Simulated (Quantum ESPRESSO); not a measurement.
ZrPbO3:

```
Pb Zr O
1.0
     4.20893    0.00000    0.00000
     0.00000    4.20893    0.00000
     0.00000    0.00000    4.20893
Pb Zr O
1 1 3
Cartesian
  2.1045 2.1045 2.1045
  0.0000 0.0000 0.0000
  0.0000 2.1045 0.0000
  0.0000 0.0000 2.1045
  2.1045 0.0000 0.0000
```

The cell is a database's computed one.

Program: Quantum ESPRESSO 7.5. Alike in all runs: no spin polarisation; cell as given.

Question: Order these runs on this cell by their band gap on the k mesh, lowest first.
A. level LDA; potentials or basis GBRV 1.5 LDA; k mesh 6 × 6 × 6; cutoff (eV) 612; smearing fermi-dirac 0.05 eV; form of the LDA correlation PZ81; SCF threshold 1e-09 Ry
B. level r2SCAN; potentials or basis SG15 PBE 1.2; k mesh 4 × 4 × 4; cutoff (eV) 1197; smearing fermi-dirac 0.05 eV; SCF threshold 1e-08 Ry; symmetry off
C. level PBE0; potentials or basis SG15 PBE 1.2; k mesh 4 × 4 × 4; cutoff (eV) 1197; smearing fixed; SCF threshold 1e-07 Ry; q mesh for exact exchange 4 × 4 × 4; cutoff for exact exchange 2394.6 eV

Answer: A (2.17 eV), B (2.51 eV), C (3.92 eV).

Caveats: spin-orbit coupling is left out, which as a rule narrows the gap of such compounds by several tenths of an eV; some levels on the path didn't converge (some runs).

A k mesh can miss the band edges.

Runs at the PBE level aren't shown here.

Wall times with 5 atoms in the input: LDA band structure, 2.3 min on 2 MPI ranks of Intel Xeon Platinum 8259CL (Skylake/Cascade Lake); r2SCAN band structure, 8.9 min on 2 MPI ranks of Intel Xeon Platinum 8259CL (Skylake/Cascade Lake); PBE0 single point, 16 min on 4 MPI ranks of Arm Neoverse V1. The times give a sense of scale, and aren't a controlled comparison. The hosts were shared with other jobs, which can slow a run.
